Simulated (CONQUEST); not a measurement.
Crystal: PbSe (Clausthalite).

```
Pb Se
1.0
     4.32841    0.00000    0.00000
     0.00000    4.32841    0.00000
     0.00000    0.00000    6.12130
Pb Se
2 2
Direct
  0.00000 0.00000 0.00000
  0.50000 0.50000 0.50000
  0.00000 0.00000 0.50000
  0.50000 0.50000 0.00000
```

* Program: CONQUEST 1.3
* Task: single point
* Functional: PBE
* Potentials or basis: PseudoDojo NC PBE, SZP, grid cutoff 120 Ha
* k mesh: 6 × 6 × 5
* Occupations: fermi-dirac, width 0.05 eV
* Spin: no spin polarisation

On this cell: pressure 3.5 GPa; largest force zero by symmetry; band gap on the k mesh not listed.

The same run follows on a disturbed copy (atoms moved at random, drawn with an rms of 0.05 Å):

```
Pb Se
1.0
     4.32841    0.00000    0.00000
     0.00000    4.32841    0.00000
     0.00000    0.00000    6.12130
Pb Se
2 2
Direct
  0.49669 0.50046 0.49729
  0.99669 0.00046 0.99729
  0.49424 0.50155 0.00154
  0.99424 0.00155 0.50154
```

Question: What changes?

Answer: The energy moves by +0.5 meV/atom; pressure 3.5 GPa; largest force 0.075 eV/Å; band gap on the k mesh 0.98 eV.

Forces on the atoms (eV/Å):
```
Pb  -0.019  0.008  0.054
Pb  -0.019  0.008  0.054
Se   0.027 -0.015 -0.068
Se   0.027 -0.015 -0.068
```

The forces don't sum to zero, so they hold noise of the program's grid.

Caveats: the atomic basis is small; the basis of atomic orbitals isn't converged, which shifts pressures, moduli and gaps; the run breaks the cell's symmetry a little (some runs); spin-orbit coupling is left out, which as a rule narrows the gap of such compounds by several tenths of an eV (some runs); an odd mesh through Γ misses points on the zone boundary, where band edges often lie (some runs).

Of two timed runs behind this (PBE single point), the shorter needed 32 s of wall time and the longer 34 s, on one thread of Intel Xeon 6975P-C (Granite Rapids). Launch command: `Conquest`. The hosts were shared with other jobs, which can slow a run.
